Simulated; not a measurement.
A relaxed cell of Hf2Si is given with its symmetry left out. It was relaxed at this level from a Materials Project cell.

The calculation used DFT PBE, scalar-relativistic, plane waves, PAW. Cutoff 420 eV, Γ-centred mesh, Gaussian smearing, no spin polarisation.

```cif
data_structure
_symmetry_space_group_name_H-M 'P 1'
_symmetry_Int_Tables_number 1
_cell_length_a 5.3306
_cell_length_b 5.3306
_cell_length_c 5.3306
_cell_angle_alpha 103.726
_cell_angle_beta 103.726
_cell_angle_gamma 121.699
_cell_volume 112.55
loop_
_atom_site_label
_atom_site_type_symbol
_atom_site_fract_x
_atom_site_fract_y
_atom_site_fract_z
_atom_site_occupancy
Hf1 Hf 0.84310 0.65690 0.50000 1
Hf2 Hf 0.34310 0.84310 0.18621 1
Hf3 Hf 0.15690 0.34310 0.50000 1
Hf4 Hf 0.65690 0.15690 0.81379 1
Si1 Si 0.75000 0.75000 0.00000 1
Si2 Si 0.25000 0.25000 0.00000 1
```

Energies over the elements count from the elements' standard structures at the same level, with no fitted energy shifts.

(1) Find its symmetry and describe it.

(2) What is its formation energy per atom?

(3) Is it a metal?

## Answers

(1) I4/mcm (No. 140). Conventional cell: a = 6.584 Å, c = 5.193 Å. Hf has 4 Si at 2.80 Å, 1 Hf at 2.92 Å, 2 Hf at 3.12 Å, 4 Hf at 3.32 Å and 4 Hf at 3.51 Å; Si is surrounded by 2 Si at 2.60 Å and 8 Hf at 2.80 Å.

(2) −0.74 eV/atom. A negative formation energy is needed for stability but isn't enough: competing phases decide.

(3) Yes, bands cross the Fermi level on the 10×10×10 mesh.

The last run used a 10×10×10 mesh for its 6-atom cell and Gaussian smearing of 0.10 eV. Spin–orbit coupling, which can matter for Hf, is left out. A later test with randomly moved atoms came back to the same energy, though modes that don't fit the test's cell weren't probed.

Wall-clock times with 6 atoms in the input, where recorded: PBE single point, 2.3 s; PBE cell relaxation, 73 s. They ran on one thread of AMD EPYC 9R45 (Zen 5). Launch command: `dft run input.yaml --threads 1 --pin off --max-ram 2560MiB --backend cpu --events-out ev --progress --plain --runs-dir out`. The times give a sense of scale, and aren't a controlled comparison. The hosts were shared, and the program was a development build.
